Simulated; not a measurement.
SrO: changes ranked by their effect on the pressure

```xyz
2
Lattice="0.0000 2.5698 2.5698 2.5698 0.0000 2.5698 2.5698 2.5698 0.0000" Properties=species:S:1:pos:R:3 pbc="T T T"
Sr    0.0000    0.0000    0.0000
O     2.5698    2.5698    2.5698
```

Atoms are numbered in the order listed.

The cell is COD entry 1100027, as deposited and not checked against the literature; nothing was relaxed. It is an old determination, and later ones may differ.

Theory: DFT, PBE, all-electron LAPW, scalar-relativistic.

Numerical set-up: a Γ-centred 8×8×8 k mesh, Fermi–Dirac smearing of 0.02 eV, basis error target 0.25 meV/atom, no spin polarisation.

In this reference run the pressure is 2.9 GPa (positive in compression). Each change below is made alone, on the same k mesh, with fractional coordinates held unless an atom is moved; x, y and z are the Cartesian axes.

Question: Order the changes by the shift of the pressure, most negative first.
A. z strained by +4 % at fixed volume
B. equal xy, yz and zx engineering shear strains of +1 %
C. volume scaled by 1.01
D. atom 2 (O) moved by (0.1155, 0.1155, 0.1155) Å
E. functional r2scan
F. functional lda

Answer: F (-7.1 GPa), E (-1.8 GPa), C (-0.9 GPa), B (0.0 GPa), A (+0.7 GPa), D (+1.0 GPa).

Cost: 7 timed runs behind this (inputs of 2 atoms) took 5.8 to 24 s of wall time each (median 11 s), on one thread of Arm Neoverse V1 or Intel Xeon Platinum 8488C (Sapphire Rapids), where recorded. Some hosts were shared, so the times are rough. The program was a development build.
